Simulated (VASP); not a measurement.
Crystal: ZrO2.

```
Zr O
1.0
     5.12647    0.00000   -0.02249
     0.00000    5.21638    0.00000
    -0.85402    0.00000    5.22356
Zr O
4 8
Cartesian
  1.2425 0.2240 1.0880
  3.4570 2.8322 1.5012
  3.0300 4.9924 4.1130
  0.8154 2.3842 3.6998
  0.0743 1.7652 1.7736
  4.6252 4.3734 0.8157
  4.1982 3.4512 3.4275
  -0.3527 0.8430 4.3854
  1.8886 3.9534 2.4974
  2.8109 1.3453 0.0919
  2.3839 1.2629 2.7036
  1.4616 3.8711 5.1092
```

Base run:

```yaml
Program: VASP 6.6.1
Functional: r2SCAN
Potentials_or_basis: VASP PAW PBE potentials, release 64 (Zr_sv, O)
Cutoff: 520 eV
k_mesh: 4 × 4 × 4
Occupations: gaussian, width 0.02 eV
Spin: no spin polarisation
```

Its results: band gap on the k mesh 4.14 eV, indirect (least direct gap 4.22 eV); pressure 3.4 GPa; largest force 0.090 eV/Å.

Q: The run is repeated on the same cell with these changes: functional from r2SCAN to PBEsol. What comes out?

A: Band gap on the k mesh 3.58 eV, indirect (least direct gap 3.66 eV); pressure 0.2 GPa; largest force 0.007 eV/Å.

r2SCAN gives the wider gap, since meta-GGAs in the generalised Kohn-Sham scheme recover part of the derivative discontinuity.

Caveats: the PAW data sets were made with another functional, which shifts forces and pressure a little.

Wall times with 12 atoms in the input: PBEsol band structure, 17 min; r2SCAN band structure, 45 min. They ran on one MPI rank of Intel Xeon Platinum 8488C (Sapphire Rapids). Launch command: `mpirun -np 1 vasp_std > vasp.out`. Each time covers all that its run computed. The hosts were shared with other jobs.
